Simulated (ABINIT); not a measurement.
Runs of ABINIT 10.8.3 (patched build) on BaH2. Symmetry: P6_3/mmc, No. 194, hexagonal system. The conventional cell has a = 4.462 Å, b = 4.462 Å, c = 6.055 Å, α = 90.00°, β = 90.00°, γ = 120.00°. Around Ba (site symmetry -6m2) lie 3 H at 2.58 Å. H (site symmetry -3m) is surrounded by 6 Ba at 2.99 Å and 8 H at 2.99 to 3.03 Å. H (site symmetry -6m2) has 3 Ba at 2.58 Å as nearest neighbours. The cell comes from a database or a generator and needn't be the stable form of this composition.

```tsv
task	level	potentials or basis	cell	cutoff (eV)	fine-grid cutoff	cell freedom (optcell)	cutoff smearing ecutsm (Ha)	optimiser (ionmov)	force stop (Ha/bohr)	gap on the mesh (eV)	pressure (GPa)	relaxed volume (Å³/atom)
band structure	r2SCAN	JTH PAW PBE v2.0	as given	816	1414.99 eV	-	-	-	-	2.36	(b)	-
relaxation of cell and atoms	LDA	JTH PAW LDA v2.0	relaxed	680	1278.94 eV	2	0.5	2	5e-05	1.74	0.0	15.80
band structure	TB-mBJ	JTH PAW LDA v2.0	as given	816	1414.99 eV	-	-	-	-	3.20	-	-
relaxation of cell and atoms	PBEsol	PseudoDojo NC SR PBEsol v0.4.1 standard	relaxed	980	-	2	0.5	2	5e-05	(a)	0.0	16.26
```

Alike in all rows: no spin polarisation; k mesh 7 × 7 × 5; smearing fermi-dirac 0.05 eV.

**Question.** Estimate the missing entries.

**Answer.** (a) 1.83; (b) -0.1.

Caveats: spin-orbit coupling is left out, which moves the levels of the heavy elements; this set's barium file shifts pressures by 1.5 GPa and gaps by 0.1 eV against other sets (some runs); the PAW data sets were made with another functional, which shifts forces and pressure a little (some runs); the mesh misses the band edges, which the band path finds closer together (some runs); an odd mesh through Γ misses points on the zone boundary, where band edges often lie (some runs); the constant c of TB-mBJ comes from the pseudo density here, which moves gaps by up to 0.3 eV between sets of potentials (some runs).

A k mesh can miss the band edges, and the runs leave out spin-orbit coupling on Ba.

Wall time of the runs with 6 atoms in the input: LDA cell relaxation, 99 s; PBEsol cell relaxation, 2.7 min; r2SCAN band structure, 4 min; TB-mBJ band structure, 8.3 min. They ran on 4 MPI ranks of Intel Xeon 6975P-C (Granite Rapids) or Intel Xeon Platinum 8375C (Ice Lake). Launch command: `mpirun --bind-to none -np 4 abinit run.abi > log 2>&1`. Each time covers all that its run computed. The hosts were shared, so the times are rough.
